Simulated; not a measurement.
Electron masses and the choice of a transistor channel

Plane-wave DFT, PBEsol, scalar-relativistic PAW potentials, cutoff 420 eV, no spin-orbit coupling; no spin polarisation. Relaxed crystals whose conduction band edge is a single valley at Γ; masses by central differences along the Cartesian axes of the standard setting. A star marks a structure that wasn't matched here to a measured phase, so it may never have been made and needn't be stable; unstarred phases aren't always the most stable ones.

| crystal | gap (eV) | gap kind | m_x | m_y | m_z (mₑ) |
| --- | --- | --- | --- | --- | --- |
| AlIn₂N₃ (Cmc2_1)* | 0.95 | direct | 0.121 | 0.124 | 0.124 |
| Na₂Te (Fm-3m) | 2.02 | direct | 0.208 | 0.208 | 0.208 |
| AlGaAs₂ (R3m)* | 0.82 | direct | 0.0554 | 0.0554 | 0.0818 |
| Na₂S (Fm-3m) | 2.43 | direct | 0.28 | 0.28 | 0.28 |
| ZnSe (F-43m) | 1.24 | direct | 0.0923 | 0.0923 | 0.0923 |
| ZnIn₂O₄ (Fd-3m)* | 1.27 | indirect | 0.178 | 0.178 | 0.178 |

Q: Take a film 3 nm thick, normal along z, current along x, at 300 K. Work out the injection velocity, the density-of-states capacitance and the confinement shift.

A: For a non-degenerate gas v_T = √(2k_BT/πm_x) = 5.38×10⁶ cm/s ÷ √(m_x/mₑ); one valley with both spins has C_Q = e²√(m_x m_y)/πħ² = 66.9 μF/cm² × √(m_x m_y)/mₑ; hard walls lift the first subband by ħ²π²/(2m_z t²) = 376 meV nm² ÷ (t² m_z/mₑ).
| crystal | v_T (10⁷ cm/s) | C_Q (μF/cm²) | shift (meV) |
| --- | --- | --- | --- |
| AlIn₂N₃ (Cmc2_1)* | 1.55 | 8.2 | 337 |
| Na₂Te (Fm-3m) | 1.18 | 13.9 | 201 |
| AlGaAs₂ (R3m)* | 2.29 | 3.7 | 511 |
| Na₂S (Fm-3m) | 1.02 | 18.7 | 149 |
| ZnSe (F-43m) | 1.77 | 6.2 | 453 |
| ZnIn₂O₄ (Fd-3m)* | 1.28 | 11.9 | 235 |

Q: With a gate oxide of 1 nm equivalent thickness (3.45 μF/cm²), which gives the most current per gate overdrive in the ballistic limit?

A: The gate capacitance is the series value C_G = 1/(1/C_ox + 1/C_Q), and the current goes as C_G v_T: AlGaAs₂ (R3m)* 1.00, ZnSe (F-43m) 0.96, AlIn₂N₃ (Cmc2_1)* 0.92, ZnIn₂O₄ (Fd-3m)* 0.84, Na₂Te (Fm-3m) 0.80, Na₂S (Fm-3m) 0.73 (relative). For an isotropic mass C_G v_T peaks where C_Q = C_ox, at about 0.05 mₑ. This measure doesn't part those within 10 % of the top value: AlGaAs₂ (R3m)*, ZnSe (F-43m), AlIn₂N₃ (Cmc2_1)*. C_Q is the degenerate value and v_T the non-degenerate one; at high drain bias only forward-going states fill, which halves C_Q, while degeneracy raises the velocity, so values within about 10 % of each other aren't ranked. Scattering and the charge centroid are left out, and so are side valleys, which confinement lifts less and can make the lowest. Compounds of alkali metals are ruled out in practice, since their ions drift in the gate field. Where the shift is over a third of the gap (AlIn₂N₃ (Cmc2_1)*, AlGaAs₂ (R3m)*, ZnSe (F-43m)) the band isn't parabolic that far up, so the true shift is smaller and the mass larger. Semilocal functionals give gaps too small and so, as a rule, masses too light.

Spin-orbit coupling, left out, matters for the members with heavy elements.

Cost: about 13 core-minutes for the runs cited, on Arm Neoverse V2, Arm Neoverse V1, Intel Xeon Platinum 8488C (Sapphire Rapids) and other processors (shared hosts).